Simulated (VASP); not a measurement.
Set up this calculation in VASP 6.6.1, as the native input.

| Property | Result |
| --- | --- |
| Task | single point |
| Functional | PBE |
| Potentials or basis | VASP PAW PBE potentials, release 64 (K_sv, Pd, C) |
| Cutoff | 520 eV |
| k mesh | 9 × 9 × 6 |
| Occupations | gaussian, width 0.05 eV |
| Spin | no spin polarisation |
| Dipole correction | no |
| Further INCAR settings | ALGO = Fast; EDIFF = 1e-06; NBANDS = 26 |

The structure of K2PdC2 lies in POSCAR:

```
K2PdC2
1.0
    5.1181840614      0.0000000000      0.0000000000
   -2.5590920307      4.4324774185      0.0000000000
    0.0000000000      0.0000000000      5.2581371800
K Pd C
2 1 2
Direct
    0.6666666667      0.3333333333      0.7201982100
    0.3333333333      0.6666666667      0.2798017900
    0.0000000000      0.0000000000      0.0000000000
    0.0000000000      0.0000000000      0.6201967800
    0.0000000000      0.0000000000      0.3798032200
```

The cell comes from a database or a generator and needn't be the stable form of this composition.

The input as run:

INCAR

```
PREC = Accurate ; ENCUT = 520
EDIFF = 1E-6 ; ISMEAR = 0
SIGMA = 0.05 ; LREAL = False
LASPH = True ; NELM = 100
ALGO = Fast ; ISIF = 2
LWAVE = False ; LCHARG = True
GGA = PE ; LELF = True
LVHAR = True ; NBANDS = 26
```

KPOINTS

```
regular mesh
0
Gamma
  9 9 6
```

Potentials or basis: VASP PAW PBE potentials, release 64 (K_sv, Pd, C).

Run with:

```sh
$ cat potpaw_PBE.64/K_sv/POTCAR potpaw_PBE.64/Pd/POTCAR potpaw_PBE.64/C/POTCAR > POTCAR
$ mpirun -np 1 vasp_std > vasp.out
```

It gave:

```json
{
  "Pressure": "1.2 GPa",
  "Largest force": "0.396 eV/Å",
  "Band gap on the k mesh": "1.46 eV, indirect (least direct gap 1.48 eV)"
}
```

Caveat: an odd mesh through Γ misses points on the zone boundary, where band edges often lie.

Wall time 5.1 min on 1 thread of Intel(R) Xeon(R) Platinum 8559C (Emerald Rapids) (shared host), peak memory 0.37 GiB.
